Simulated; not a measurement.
Runs of the program on MnRh. Symmetry: Pm-3m, No. 221, cubic system. The conventional cell has a = 3.044 Å, b = 3.044 Å, c = 3.044 Å, α = 90.00°, β = 90.00°, γ = 90.00°. Around Rh (site symmetry m-3m) lie 8 Mn at 2.64 Å. Mn (site symmetry m-3m) has 8 Rh at 2.64 Å as nearest neighbours.

```csv
task,level,cell,cutoff (eV),points for each segment of the path,gap on the mesh (eV),pressure (GPa),moment (μB),relaxed volume (Å³/atom)
band structure,HSE03,as given,420,4,none,-0.2,4.02,-
single point,r2SCAN50,as given,500,-,none,2.0,4.00,-
relaxation of cell and atoms,HSE03,relaxed,420,-,none,0.0,4.02,(a)
band structure,HSEsol,as given,420,4,none,-6.2,4.01,-
relaxation of cell and atoms,HSE06,relaxed,420,-,none,0.0,4.01,(b)
```

Alike in all rows: potentials or basis built-in PAW; spin collinear, ferromagnetic start; k mesh 5 × 5 × 5; smearing fermi-dirac 0.05 eV; the mesh is coarse, so values aren't converged.

Problem. Estimate the missing entries.

Solution. (a) 14.08; (b) 14.05.

Caveats: all runs use coarse meshes; the magnetic or orbital state may not be the lowest; the PAW data sets come from PBE, with cores solved anew for the run's functional, which leaves a small shift of forces and pressure; the thresholds are loose for stress (some runs); the plane-wave basis is chosen anew once the cell has moved, so the energies of steps on either side of that aren't comparable (some runs).

A k mesh can miss the band edges, and the runs leave out spin-orbit coupling on Rh.

A gap of «none» marks a metal or a gap under the smearing width.

Wall-clock times with 2 atoms in the input: HSE03 band structure, 37 s; r2SCAN50 single point, 57 s; HSEsol band structure, 58 s; HSE03 cell relaxation, 60 s; HSE06 cell relaxation, 69 s. They ran on one NVIDIA H100 GPU, with 2 threads of AMD EPYC 7R13 (Zen 3). Each time covers all that its run computed. The hosts were shared, and the program was a development build.
